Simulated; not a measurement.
**ZrB: a short trajectory by PAW and LAPW**

Aim: follow ZrB in time (30 steps of 3 fs at constant energy, with velocities drawn for 1200 K) with PAW and LAPW. Both runs start alike, so that frozen cores can be judged against all electrons.

Method: DFT r²SCAN, scalar-relativistic.

## 1. The structure to begin with

The cell holds 4 atoms (B2Zr2): a = 6.576 Å, b = 3.288 Å, c = 3.288 Å, α = 60.00°, β = 60.00°, γ = 60.00°.

Structure file:

```cif
data_structure
_symmetry_space_group_name_H-M 'P 1'
_symmetry_Int_Tables_number 1
_cell_length_a 6.5761
_cell_length_b 3.2880
_cell_length_c 3.2880
_cell_angle_alpha 60.000
_cell_angle_beta 60.000
_cell_angle_gamma 60.000
_cell_volume 50.27
loop_
_atom_site_label
_atom_site_type_symbol
_atom_site_fract_x
_atom_site_fract_y
_atom_site_fract_z
_atom_site_occupancy
Zr1 Zr 0.00000 0.00000 0.00000 1
Zr2 Zr 0.50000 0.00000 0.00000 1
B1 B 0.25000 0.50000 0.50000 1
B2 B 0.75000 0.50000 0.50000 1
```

The geometry is a database entry used as it stands. It may stem from high pressure or temperature, or be incomplete, so it serves as a test cell.

## 2. PAW with frozen cores

The input, input.yaml:

```yaml
crystal:
  lattice:
    - [0.0, 4.65, 4.65]
    - [2.325, 0.0, 2.325]
    - [2.325, 2.325, 0.0]
  atoms:
    - { symbol: Zr, position: [0.0, 0.0, 0.0] }
    - { symbol: Zr, position: [0.5, 0.0, 0.0] }
    - { symbol: B, position: [0.25, 0.5, 0.5] }
    - { symbol: B, position: [0.75, 0.5, 0.5] }
kpoints:
  mp_grid: { grid: [4, 7, 7] }
scf:
  occupations: { method: fermi_dirac, width: 0.08 }
hamiltonian:
  xc: r2scan
  pseudopotentials: { kind: paw }
output:
  forces: true
  stress: true
md:
  timestep: 3.0
  n_steps: 30
  ensemble: nve
  temperature: 1200
  initial_velocities: maxwell_boltzmann
  seed: 730768
```

Launch:

```bash
$ dft run input.yaml --threads 2 --pin off --max-ram 4096MiB --backend cpu --events-out ev --progress --plain --runs-dir out
```

## 6. Full-potential LAPW

input.yaml: that of step 2 with these lines changed.

```diff
@@ -16,3 +16,3 @@
   xc: r2scan
-  pseudopotentials: { kind: paw }
+  pseudopotentials: { kind: all_electron, lapw: { basis_error: 0.001 } }
 output:
```

(Steps that only read results are left out.)

Q: Predict the outcome of this session. Wanted: PAW: temperature, first and last step; PAW: temperature, second half; PAW: potential energy, second half; PAW: largest change of the total energy; PAW: mean square displacement, second half; LAPW: temperature, first and last step; LAPW: temperature, second half; LAPW: potential energy, second half; LAPW: largest change of the total energy.

The runs gave:

| quantity | value |
| --- | --- |
| PAW: length | 30 steps of 3 fs |
| PAW: temperature, first and last step | 1200 and 580 K |
| PAW: temperature, second half | mean 653 K, from 220 to 1059 K |
| PAW: potential energy, second half | +54 meV/atom from this run's first step |
| PAW: largest change of the total energy | 1.71 meV/atom |
| PAW: mean square displacement, second half | B 0.015, Zr 0.003 Å² |
| LAPW: length | 30 steps of 3 fs |
| LAPW: temperature, first and last step | 1200 and 579 K |
| LAPW: temperature, second half | mean 653 K, from 220 to 1058 K |
| LAPW: potential energy, second half | +54 meV/atom from this run's first step |
| LAPW: largest change of the total energy | 1.72 meV/atom |
| LAPW: mean square displacement, second half | B 0.015, Zr 0.003 Å² |

**Reading.** The temperature starts at 1200 K and averages 653 K in the second half, where it ranges from 220 to 1059 K; a mean near half the start is what vibrations about a minimum give, since they share energy equally between motion and strain. The total energy strays from its start by at most 1.71 meV/atom, 2.8 % of the mean kinetic energy, fair for a step of 3 fs. No atom gets farther than 0.16 Å from its start, with the drift of the whole removed, against a typical distance of 2.3 Å between sites at the start. From the same start the temperatures of the two runs stay within 0.6 K of each other. A run of 90 fs with 4 atoms shows the motion but fixes no equilibrium value. The price, with the outputs that each input asks for: 30 min for LAPW against 6.1 min for PAW, about 5 to one.

Of two timed runs behind this (inputs of 4 atoms), the shorter needed 6.1 min of wall time and the longer 30 min, on 2 threads of Arm Neoverse V1. The hosts were shared, and the program was a development build.
